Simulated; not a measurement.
## Point defect: Te on a Si site in Si

Computed with DFT r2SCAN, scalar-relativistic, plane waves, PAW. (500 eV cutoff, 2×2×2 k-mesh, shifted by half a step, Gaussian smearing of 0.01 eV, collinear spin in charge +1 alone)

Host crystal, relaxed:

```xyz
2
Lattice="0.0000 2.7219 2.7219 2.7219 0.0000 2.7219 2.7219 2.7219 0.0000" Properties=species:S:1:pos:R:3 pbc="T T T"
Si    4.0828    4.0828    4.0828
Si    2.7219    2.7219    2.7219
```

Supercell of 32 atoms, rows in host cell vectors: 1 -3 1; 1 1 -3; 1 1 1. Atoms relax at the host's cell from a start displaced at random by 0.06 Å near the defect, so other minima may exist. The cell is small, so energies carry finite-size errors of tenths of an eV. The host's Kohn–Sham gap is 0.77 eV.

With moments and this functional the run may sit in a state above the lowest one. Spin-orbit coupling is left out, which matters for the bands and energies of heavy elements.

Defect: Te on a Si site at (0.750, 0.750, 0.750) of the host cell, charge 0.

Q: Give the relaxed supercell.

A:
```xyz
32
Lattice="-5.4437 5.4437 -5.4437 -5.4437 -5.4437 5.4437 5.4437 5.4437 5.4437" Properties=species:S:1:pos:R:3 pbc="T T T"
Te    4.0888    4.0762    4.0839
Si   -1.3775    6.7688    1.3927
Si   -4.0444    4.1019   -4.0500
Si   -1.3557    4.0790    4.0828
Si   -4.1100    1.3900   -1.3833
Si   -1.3559    4.0789   -1.3608
Si   -1.3772    1.3910    6.7706
Si   -4.1100   -1.3846    1.3926
Si   -1.3347    1.3908    1.3934
Si    1.3323    4.1017    1.3266
Si   -4.0456   -4.0536    4.1029
Si   -1.3554   -1.3656    4.0829
Si    1.3332    1.3250    4.1030
Si   -6.7785    1.3250    1.3279
Si   -4.0456    4.0591    1.3283
Si   -4.0435    1.3233    4.0602
Si    2.5599    2.5539    2.5544
Si   -2.7043    5.4341   -0.0138
Si    0.1741    7.9949    0.1660
Si   -2.7107    2.7322    2.7342
Si   -0.0019    5.4273    2.7343
Si   -2.7037    2.7252   -2.7096
Si   -2.7030   -0.0169    5.4368
Si    0.0000    2.7317    5.4304
Si   -2.8804    0.1616    0.1636
Si   -0.0077    2.7243   -0.0133
Si    0.1674    0.1612    8.0008
Si   -2.7042   -2.7119    2.7274
Si   -0.0086   -0.0166    2.7281
Si   -8.1541   -0.0159   -0.0140
Si   -5.4506    2.7309   -0.0060
Si   -5.4521   -0.0102    2.7344
```
Around the defect: 3 Si at 2.64 Å, 1 Si at 2.65 Å. The run ended with a moment of 0.00 μB (no spin polarisation).

Cost: 4 runs of about 67 core-minutes in all, on AMD EPYC (Zen 3) (shared hosts).